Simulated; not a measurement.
Ca3AsBr3 (Pm-3m) from a database of computed structures, relaxed with r2SCAN. Space group Pm-3m (No. 221), cubic; conventional cell a = 5.922 Å, 29.66 Å³ an atom. Ca is surrounded by 2 As at 2.96 Å and 4 Br at 2.96 Å; As is surrounded by 6 Ca at 2.96 Å; Br is surrounded by 4 Ca at 2.96 Å.

```cif
data_structure
_symmetry_space_group_name_H-M 'Pm-3m'
_symmetry_Int_Tables_number 221
_cell_length_a 5.9216
_cell_length_b 5.9216
_cell_length_c 5.9216
_cell_angle_alpha 90.000
_cell_angle_beta 90.000
_cell_angle_gamma 90.000
_cell_volume 207.64
loop_
_atom_site_label
_atom_site_type_symbol
_atom_site_symmetry_multiplicity
_atom_site_Wyckoff_symbol
_atom_site_fract_x
_atom_site_fract_y
_atom_site_fract_z
_atom_site_occupancy
Ca1 Ca 3 d 0.50000 0.00000 0.00000 1
As1 As 1 a 0.00000 0.00000 0.00000 1
Br1 Br 3 c 0.00000 0.50000 0.50000 1
```

The questions ask for values computed with an electronic-structure code on this geometry. No magnetic order and no zero-point or thermal motion.

Given (4×4×4 mesh): r2SCAN gives a direct gap of 2.01 eV at Γ.

(1) How does the gap change from r2SCAN to PBE+SOC (4×4×4)?

(2) Estimate the gap with HSE06 on 4×4×4.

(3) Estimate the gap with PBE0 on 4×4×4.

(4) Roughly how does the cost of the HSE06 run (4×4×4) compare with r2SCAN's (4×4×4)?

(5) How strongly does the crystal screen a field with clamped ions (r2SCAN)?

(6) What do these levels agree on?

Results:

(1) The PBE+SOC gap is direct at Γ: 1.56 eV. Spin-orbit coupling itself accounts for -0.077 eV. The gap differs by -0.45 eV from r2SCAN's.

(2) HSE06 gives a direct gap of 2.53 eV at Γ. The gap differs by +0.52 eV from r2SCAN's.

(3) With PBE0 the gap is 3.20 eV and direct, at Γ. The gap differs by +1.19 eV from r2SCAN's.

(4) About 21 times as much (3 core-minutes against 9 core-seconds, on 4 threads of Intel(R) Xeon(R) 6975P-C (Granite Rapids) (shared host)).

(5) The clamped-ion dielectric constant comes out as 4.53 in all directions. Born charges, averaged over directions: Ca +2.34, As -2.87, Br -1.38 e.

(6) r2SCAN covers 42 % of the step from PBE to HSE06. Spin-orbit coupling moves the least or the direct gap by up to 0.08 eV, so it is at the margin where a tenth of an eV counts. All these functionals give a gap of the same kind, direct.

Only the levels marked +SOC include spin-orbit coupling.

The meshes of the hybrids are coarse, so their gaps aren't converged to the digits shown.
